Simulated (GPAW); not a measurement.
The system is PbF2 (Fluorocronite).

```
Pb F
1.0
     0.00000    2.96366    2.96366
     2.96366    0.00000    2.96366
     2.96366    2.96366    0.00000
Pb F
1 2
Direct
  0.00000 0.00000 0.00000
  0.75000 0.75000 0.75000
  0.25000 0.25000 0.25000
```

```yaml
Program: GPAW 26.7.0
Task: relaxation of cell and atoms
Functional: PBEsol
Dispersion: D3(BJ)+ATM
Potentials_or_basis: PAW data sets generated in the run's folder for this functional
Cutoff: 800 eV
Basis: pw
k_mesh: 8 × 8 × 8
Occupations: fermi-dirac, width 0.05 eV
Spin: no spin polarisation
```

At the start: pressure -3.7 GPa; volume 17.35 Å³/atom.

Q: How do energy, volume and symmetry change on relaxing?

A: Over 4 steps the energy falls by 3.6 meV/atom and the volume is 16.53 Å³/atom (-4.8 %); space group Fm-3m (No. 225, to 0.05 Å).

Step by step:
```csv
step,energy change (eV),largest force (eV/Å),pressure (GPa),volume (Å³)
1,0.0000,0.0000,-3.69,52.06
2,-0.0041,0.0000,-3.30,51.77
3,-0.0092,0.0000,0.27,49.41
4,-0.0107,0.0000,-0.02,49.58
```

Final structure:
```xyz
3
Lattice="0.0000 2.9157 2.9157 2.9157 0.0000 2.9157 2.9157 2.9157 0.0000" Properties=species:S:1:pos:R:3 pbc="T T T"
Pb    0.0000    0.0000    0.0000
F     4.3736    4.3736    4.3736
F     1.4579    1.4579    1.4579
```

Caveat: the real-space grid changes only in steps as the cell moves.

Cost: the GPAW run behind this (3 atoms in its input) took 2.5 min of wall time on one thread of Arm Neoverse V1. The host was shared with other jobs, which can slow a run.
